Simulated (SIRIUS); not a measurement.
# CuNi (R-3m) in SIRIUS: reference runs, part 3 of 5

SIRIUS 7.12.0. Earlier steps stand in the parts before.

## Step 6: Equation of state, PBEsol, collinear spin, ferromagnetic start, 11.04 Å³/atom (volume scaled by 1.02)

sirius.json

```json
{
  "control": {
    "processing_unit": "cpu",
    "std_evp_solver_name": "lapack",
    "gen_evp_solver_name": "lapack",
    "verbosity": 2,
    "print_forces": false,
    "ortho_rf": true,
    "use_second_variation": true,
    "rmt_max": 3.0,
    "num_bands_to_print": 24,
    "save_wf": true
  },
  "parameters": {
    "electronic_structure_method": "full_potential_lapwlo",
    "xc_functionals": ["XC_GGA_X_PBE_SOL", "XC_GGA_C_PBE_SOL"],
    "core_relativity": "dirac",
    "valence_relativity": "iora",
    "num_fv_states": 34,
    "smearing": "fermi_dirac",
    "smearing_width": 0.0018374661,
    "pw_cutoff": 20,
    "gk_cutoff": 3.91,
    "lmax_apw": 10,
    "lmax_rho": 8,
    "lmax_pot": 8,
    "num_mag_dims": 1,
    "auto_rmt": 0,
    "ngridk": [12, 12, 12],
    "shiftk": [0, 0, 0],
    "num_dft_iter": 80,
    "energy_tol": 1e-07,
    "density_tol": 1e-05,
    "use_symmetry": true
  },
  "settings": {"tol_ne": 1e-10},
  "iterative_solver": {"type": "exact"},
  "mixer": {"type": "anderson", "beta": 0.4, "max_history": 8},
  "unit_cell": {
    "lattice_vectors": [
      [2.3568496893, 1.3607278025, 7.7450068742],
      [-2.3568496893, 1.3607278025, 7.7450068742],
      [0.0, -2.7214556049, 7.7450068742]
    ],
    "atom_types": ["Cu", "Ni"],
    "atom_files": {"Cu": "Cu.json", "Ni": "Ni.json"},
    "atoms": {"Cu": [[0.0, 0.0, 0.0, 0.0, 0.0, 0.6]], "Ni": [[0.5, 0.5, 0.5, 0.0, 0.0, 1.0]]}
  }
}
```

Cu.json

```json
{
  "name": "copper",
  "symbol": "Cu",
  "number": 29,
  "mass": 63.546,
  "rmin": 1e-06,
  "rmt": 2.25,
  "nrmt": 800,
  "rinf": 15.61,
  "core": "1s2s2p",
  "valence": [
    {"basis": [{"enu": 0.07, "dme": 0, "n": 0, "auto": 0}, {"enu": 0.07, "dme": 1, "n": 0, "auto": 0}]},
    {"l": 0, "n": 1, "basis": [{"enu": 0.17, "dme": 0, "n": 0, "auto": 0}]},
    {"l": 1, "n": 2, "basis": [{"enu": 0.17, "dme": 0, "n": 0, "auto": 0}]},
    {"l": 2, "n": 3, "basis": [{"enu": 0.17, "dme": 0, "n": 0, "auto": 0}]},
    {"l": 3, "n": 4, "basis": [{"enu": 0.17, "dme": 0, "n": 0, "auto": 0}]}
  ],
  "lo": [
    {"l": 0, "basis": [{"enu": 0.17, "dme": 0, "n": 0, "auto": 0}, {"enu": 0.17, "dme": 1, "n": 0, "auto": 0}]},
    {
      "l": 0,
      "basis": [{"enu": -3.8359, "dme": 0, "n": 3, "auto": 1}, {"enu": -3.8359, "dme": 1, "n": 3, "auto": 1}]
    },
    {
      "l": 0,
      "basis": [{"enu": -3.8359, "dme": 1, "n": 3, "auto": 1}, {"enu": 0.17, "dme": 0, "n": 0, "auto": 0}]
    },
    {"l": 0, "basis": [{"enu": 0.17, "dme": 0, "n": 0, "auto": 0}, {"enu": 3.3305, "dme": 0, "n": 0, "auto": 0}]},
    {"l": 1, "basis": [{"enu": 0.17, "dme": 0, "n": 0, "auto": 0}, {"enu": 0.17, "dme": 1, "n": 0, "auto": 0}]},
    {
      "l": 1,
      "basis": [{"enu": -2.2953, "dme": 0, "n": 3, "auto": 1}, {"enu": -2.2953, "dme": 1, "n": 3, "auto": 1}]
    },
    {
      "l": 1,
      "basis": [{"enu": -2.2953, "dme": 1, "n": 3, "auto": 1}, {"enu": 0.17, "dme": 0, "n": 0, "auto": 0}]
    },
    {"l": 1, "basis": [{"enu": 0.17, "dme": 0, "n": 0, "auto": 0}, {"enu": 3.8046, "dme": 0, "n": 0, "auto": 0}]},
    {"l": 2, "basis": [{"enu": 0.17, "dme": 0, "n": 0, "auto": 0}, {"enu": 0.17, "dme": 1, "n": 0, "auto": 0}]},
    {"l": 2, "basis": [{"enu": 0.17, "dme": 1, "n": 0, "auto": 0}, {"enu": 0.17, "dme": 2, "n": 0, "auto": 0}]},
    {"l": 2, "basis": [{"enu": 0.17, "dme": 0, "n": 0, "auto": 0}, {"enu": 3.2515, "dme": 0, "n": 0, "auto": 0}]},
    {"l": 3, "basis": [{"enu": 0.17, "dme": 0, "n": 0, "auto": 0}, {"enu": 0.17, "dme": 1, "n": 0, "auto": 0}]},
    {"l": 3, "basis": [{"enu": 0.17, "dme": 0, "n": 0, "auto": 0}, {"enu": 3.607, "dme": 0, "n": 0, "auto": 0}]}
  ],
  "free_atom": [... radial grid and density of the free atom, the start of the SCF ...]
}
```

Ni.json

```json
{
  "name": "nickel",
  "symbol": "Ni",
  "number": 28,
  "mass": 58.6934,
  "rmin": 1e-06,
  "rmt": 2.25,
  "nrmt": 800,
  "rinf": 14.89,
  "core": "1s2s2p",
  "valence": [
    {"basis": [{"enu": 0.07, "dme": 0, "n": 0, "auto": 0}, {"enu": 0.07, "dme": 1, "n": 0, "auto": 0}]},
    {"l": 0, "n": 1, "basis": [{"enu": 0.17, "dme": 0, "n": 0, "auto": 0}]},
    {"l": 1, "n": 2, "basis": [{"enu": 0.17, "dme": 0, "n": 0, "auto": 0}]},
    {"l": 2, "n": 3, "basis": [{"enu": 0.1591, "dme": 0, "n": 0, "auto": 0}]},
    {"l": 3, "n": 4, "basis": [{"enu": 0.17, "dme": 0, "n": 0, "auto": 0}]}
  ],
  "lo": [
    {"l": 0, "basis": [{"enu": 0.17, "dme": 0, "n": 0, "auto": 0}, {"enu": 0.17, "dme": 1, "n": 0, "auto": 0}]},
    {
      "l": 0,
      "basis": [{"enu": -3.6666, "dme": 0, "n": 3, "auto": 1}, {"enu": -3.6666, "dme": 1, "n": 3, "auto": 1}]
    },
    {
      "l": 0,
      "basis": [{"enu": -3.6666, "dme": 1, "n": 3, "auto": 1}, {"enu": 0.17, "dme": 0, "n": 0, "auto": 0}]
    },
    {"l": 0, "basis": [{"enu": 0.17, "dme": 0, "n": 0, "auto": 0}, {"enu": 3.3305, "dme": 0, "n": 0, "auto": 0}]},
    {"l": 1, "basis": [{"enu": 0.17, "dme": 0, "n": 0, "auto": 0}, {"enu": 0.17, "dme": 1, "n": 0, "auto": 0}]},
    {
      "l": 1,
      "basis": [{"enu": -2.2309, "dme": 0, "n": 3, "auto": 1}, {"enu": -2.2309, "dme": 1, "n": 3, "auto": 1}]
    },
    {
      "l": 1,
      "basis": [{"enu": -2.2309, "dme": 1, "n": 3, "auto": 1}, {"enu": 0.17, "dme": 0, "n": 0, "auto": 0}]
    },
    {"l": 1, "basis": [{"enu": 0.17, "dme": 0, "n": 0, "auto": 0}, {"enu": 3.8046, "dme": 0, "n": 0, "auto": 0}]},
    {
      "l": 2,
      "basis": [{"enu": 0.1591, "dme": 0, "n": 0, "auto": 0}, {"enu": 0.1591, "dme": 1, "n": 0, "auto": 0}]
    },
    {
      "l": 2,
      "basis": [{"enu": 0.1591, "dme": 1, "n": 0, "auto": 0}, {"enu": 0.1591, "dme": 2, "n": 0, "auto": 0}]
    },
    {
      "l": 2,
      "basis": [{"enu": 0.1591, "dme": 0, "n": 0, "auto": 0}, {"enu": 3.2405, "dme": 0, "n": 0, "auto": 0}]
    },
    {"l": 3, "basis": [{"enu": 0.17, "dme": 0, "n": 0, "auto": 0}, {"enu": 0.17, "dme": 1, "n": 0, "auto": 0}]},
    {"l": 3, "basis": [{"enu": 0.17, "dme": 0, "n": 0, "auto": 0}, {"enu": 3.607, "dme": 0, "n": 0, "auto": 0}]}
  ],
  "free_atom": [... radial grid and density of the free atom, the start of the SCF ...]
}
```

sirius_start.json

```json
{
  "control": {
    "processing_unit": "cpu",
    "std_evp_solver_name": "lapack",
    "gen_evp_solver_name": "lapack",
    "verbosity": 1,
    "print_forces": false,
    "ortho_rf": true,
    "use_second_variation": true,
    "rmt_max": 3.0,
    "num_bands_to_print": 24,
    "save_wf": false
  },
  "parameters": {
    "electronic_structure_method": "full_potential_lapwlo",
    "xc_functionals": ["XC_LDA_X", "XC_LDA_C_PW"],
    "core_relativity": "dirac",
    "valence_relativity": "iora",
    "num_fv_states": 34,
    "smearing": "fermi_dirac",
    "smearing_width": 0.0055123983,
    "pw_cutoff": 20,
    "gk_cutoff": 3.13,
    "lmax_apw": 10,
    "lmax_rho": 8,
    "lmax_pot": 8,
    "num_mag_dims": 1,
    "auto_rmt": 0,
    "ngridk": [5, 5, 5],
    "shiftk": [0, 0, 0],
    "num_dft_iter": 30,
    "energy_tol": 0.01,
    "density_tol": 0.05,
    "use_symmetry": true
  },
  "settings": {"tol_ne": 1e-10},
  "iterative_solver": {"type": "exact"},
  "mixer": {"type": "anderson", "beta": 0.4, "max_history": 8},
  "unit_cell": {
    "lattice_vectors": [
      [2.3568496893, 1.3607278025, 7.7450068742],
      [-2.3568496893, 1.3607278025, 7.7450068742],
      [0.0, -2.7214556049, 7.7450068742]
    ],
    "atom_types": ["Cu", "Ni"],
    "atom_files": {"Cu": "Cu.json", "Ni": "Ni.json"},
    "atoms": {"Cu": [[0.0, 0.0, 0.0, 0.0, 0.0, 0.6]], "Ni": [[0.5, 0.5, 0.5, 0.0, 0.0, 1.0]]}
  }
}
```

Potentials or basis: all-electron FP-LAPW, apw+lo standard.

The run is started by

```sh
$ OMP_NUM_THREADS=1 sirius.scf --input=sirius_start.json --output=start.json
$ OMP_NUM_THREADS=1 sirius.scf --input=sirius.json --output=output.json --task=1
```

Wall time 4.9 min (1 thread of Arm Neoverse V1, shared host); peak memory 1.1 GiB.

It converged, with:

```
Free energy                                       : -86348.5845 eV
Band gap on the k mesh                            : none (metal or under the smearing width)
Net moment                                        : 0.00 μB per cell
All electrons inside the program's atomic spheres : Cu 28.03; Ni 27.01 (radii Cu 2.25, Ni 2.25 bohr)
```

[end of part 3 of 5]
